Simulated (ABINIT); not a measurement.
The system is YSb.

```
Sb Y
1.0
     0.00000    3.09500    3.09500
     3.09500    0.00000    3.09500
     3.09500    3.09500    0.00000
Sb Y
1 1
Direct
  0.00000 0.00000 0.00000
  0.50000 0.50000 0.50000
```

Base run:

* Program: ABINIT 10.8.3 (patched build)
* Functional: revPBE
* Potentials or basis: JTH PAW PBE v2.0
* Cutoff: 435 eV
* k mesh: 8 × 8 × 8
* Occupations: fermi-dirac, width 0.05 eV
* Spin: spin-orbit coupling, no magnetisation

Its results: band gap on the k mesh none (metal or under the smearing width); pressure 1.5 GPa.

The run is repeated on the same cell with these changes: functional from revPBE to rPW86PBE. What comes out?

Band gap on the k mesh none (metal or under the smearing width); pressure 3.1 GPa.

Caveats: the PAW data sets were made with another functional, which shifts forces and pressure a little.

Timing: of two timed runs behind this (inputs of 2 atoms), the shorter took 5.2 min of wall time and the longer 5.9 min, on one thread of Arm Neoverse V1. The hosts were shared with other jobs.
